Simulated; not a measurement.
## Structure optimisation: vanadium, bcc

Computed with an electronic-structure code, DFT, LDA (PW92), plane waves (420 eV) with PAW, scalar-relativistic. (PAW data from PBE, frozen cores regenerated.)

k-point mesh 15×15×15, Fermi-Dirac smearing 0.1 eV, no spin polarisation. Cell and atoms relax.

Starting structure:

```
V
1.0
    -1.51200    1.51200    1.51200
     1.51200   -1.51200    1.51200
     1.51200    1.51200   -1.51200
V
1
Cartesian
  0.0000 0.0000 0.0000
```

**Question.** The pressure at the start is -16.9 GPa. By how much does the volume change?

**Answer.** From 13.83 to 12.54 Å³ per atom, -9.3 %. The final cell has a = 2.927 Å.

**Question.** How much energy does the relaxation gain?

**Answer.** 73.4 meV per atom.

The run behind this took 11 s of wall time on one thread (processor not recorded). The program was a development build.
